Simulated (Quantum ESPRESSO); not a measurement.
# CuO: equation of state with PBEsol

Crystal: CuO.

```
Cu O
1.0
     2.87950    0.00000    0.00000
     0.03907    2.87928    0.00000
     0.01750    0.01724    5.17634
Cu O
2 2
Direct
  0.00000 0.50000 0.00000
  0.50000 0.00000 0.50000
  0.99842 0.00167 0.74989
  0.00158 0.99833 0.25011
```

The cell comes from a database or a generator and needn't be the stable form of this composition.

```
Program             : Quantum ESPRESSO 7.5
Task                : equation of state
Functional          : PBEsol
Potentials or basis : GBRV 1.5 PBEsol
Cutoff              : 762 eV
Density cutoff      : 6095 eV
k mesh              : 9 × 9 × 5
Occupations         : fermi-dirac, width 0.05 eV
Spin                : no spin polarisation
Mixing beta         : 0.5
Most SCF iterations : 120
SCF threshold       : 8e-10 Ry
```

```
Equilibrium volume                        : 10.67 Å³/atom
Bulk modulus at fixed shape and positions : 175 GPa
Pressure derivative of the bulk modulus   : 4.7
```

Energy against volume, from the lowest point:
| volume (Å³/atom) | energy (meV/atom) |
| --- | --- |
| 10.085 | 18.97 |
| 10.300 | 7.12 |
| 10.515 | 1.01 |
| 10.729 | 0.00 |
| 10.944 | 3.55 |
| 11.158 | 11.17 |
| 11.373 | 22.41 |

All runs of the series together: 16 min on 2 threads of Arm Neoverse V2, on a shared host.

Caveat: the cell was scaled at fixed shape and fractional positions, which overstates the stiffness of a crystal with free parameters, most of all of layers and chains; the run has no spin polarisation.
